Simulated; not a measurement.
All cells below were computed with r2SCAN (plane-wave PAW, no spin polarisation, atoms fixed as given).

Problem. Which of them gave these results: gap on the mesh 2.79 eV, pressure 0.3 GPa, largest force 0.13 eV/Å, largest positive Bader charge +1.80 e?
A.
BaAgP (500 eV, 7×7×3 mesh on the cell that ran, as a rule the primitive one, fermi-dirac 0.0172 eV)
```
Ba P Ag
1.0
     2.25112    3.89905    0.00000
    -2.25112    3.89905    0.00000
     0.00000    0.00000    8.84025
Ba P Ag
2 2 2
Direct
  0.00000 0.00000 0.00000
  0.00000 0.00000 0.50000
  0.33330 0.33340 0.25000
  0.66660 0.66670 0.75000
  0.33330 0.33340 0.75000
  0.66660 0.66670 0.25000
```
B.
CsSbO2 (500 eV, 5×5×6 mesh on the cell that ran, as a rule the primitive one, gaussian 0.0981 eV)
```cif
data_structure
_symmetry_space_group_name_H-M 'C2/c'
_symmetry_Int_Tables_number 15
_cell_length_a 8.1494
_cell_length_b 9.8292
_cell_length_c 5.6087
_cell_angle_alpha 90.000
_cell_angle_beta 121.900
_cell_angle_gamma 90.000
_cell_volume 381.41
loop_
_atom_site_label
_atom_site_type_symbol
_atom_site_symmetry_multiplicity
_atom_site_Wyckoff_symbol
_atom_site_fract_x
_atom_site_fract_y
_atom_site_fract_z
_atom_site_occupancy
Cs1 Cs 4 e 0.50000 0.14782 0.25000 1
Sb1 Sb 4 e 0.50000 0.58025 0.25000 1
O1 O 8 f 0.83050 0.95630 0.29850 1
```
C.
Rb2ZrCl6 (500 eV, 5×5×5 mesh on the cell that ran, as a rule the primitive one, fermi-dirac 0.1 eV)
```cif
data_structure
_symmetry_space_group_name_H-M 'Fm-3m'
_symmetry_Int_Tables_number 225
_cell_length_a 10.3243
_cell_length_b 10.3243
_cell_length_c 10.3243
_cell_angle_alpha 90.000
_cell_angle_beta 90.000
_cell_angle_gamma 90.000
_cell_volume 1100.47
loop_
_atom_site_label
_atom_site_type_symbol
_atom_site_symmetry_multiplicity
_atom_site_Wyckoff_symbol
_atom_site_fract_x
_atom_site_fract_y
_atom_site_fract_z
_atom_site_occupancy
Zr1 Zr 4 a 0.00000 0.00000 0.00000 1
Rb1 Rb 8 c 0.25000 0.75000 0.75000 1
Cl1 Cl 24 e 0.24000 0.00000 0.00000 1
```

Solution. B. The others gave BaAgP: gap 0.61 eV, 0.6 GPa; Rb2ZrCl6: gap 4.03 eV, -0.5 GPa.

Origins: CsSbO2, a database entry at a rescaled volume; BaAgP, a database entry at a rescaled volume; Rb2ZrCl6, a database entry at a rescaled volume. Caveats for one or more cells: no spin-orbit coupling, which can shift this gap by tenths of an eV.

Timing: 3 timed runs behind this (inputs of 6 to 9 atoms) took 47 s to 3.1 min of wall time each, on one thread (processor not recorded). The program was a development build.
